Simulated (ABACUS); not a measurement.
# SiTe2: equation of state with PBE

Crystal: SiTe2.

```
Te Si
1.0
     3.80047    0.00000    0.00000
    -1.90024    3.29130    0.00000
     0.00000    0.00000    7.07909
Te Si
2 1
Direct
  0.66667 0.33333 0.22659
  0.33333 0.66667 0.77341
  0.00000 0.00000 0.00000
```

The cell comes from a database or a generator and needn't be the stable form of this composition.

| Quantity | Value |
| --- | --- |
| Program | ABACUS 3.10.1 |
| Task | equation of state |
| Functional | PBE |
| Potentials or basis | PseudoDojo NC SR 0.4.1 PBE standard |
| Cutoff | 1361 eV |
| Density cutoff | 5442 eV |
| Basis | DZP LCAO (the cutoffs set its grid) |
| k mesh | 8 × 8 × 4 |
| Occupations | fermi-dirac, width 0.05 eV |
| Spin | no spin polarisation |

```json
{
 "Equilibrium volume": "30.59 Å³/atom",
 "Bulk modulus at fixed shape and positions": "50 GPa",
 "Pressure derivative of the bulk modulus": "4.5"
}
```

Energy against volume, from the lowest point:
| volume (Å³/atom) | energy (meV/atom) |
| --- | --- |
| 27.745 | 49.67 |
| 28.336 | 29.99 |
| 28.926 | 15.65 |
| 29.516 | 6.27 |
| 30.107 | 1.15 |
| 30.697 | 0.00 |
| 31.287 | 2.33 |

All runs of the series together: 46 s on 4 threads of AMD EPYC 7B13 (Zen 3), with other jobs on the host.

Caveat: the atomic orbitals were generated for these runs and aren't a published set; the cell was scaled at fixed shape and fractional positions, which overstates the stiffness of a crystal with free parameters, most of all of layers and chains; this functional lacks dispersion, which binds the layers, so the pressure and a relaxed spacing across them are unreliable; the basis of atomic orbitals isn't converged, which shifts pressures, moduli and gaps. The run has no spin-orbit coupling, so splittings on Te are missing.
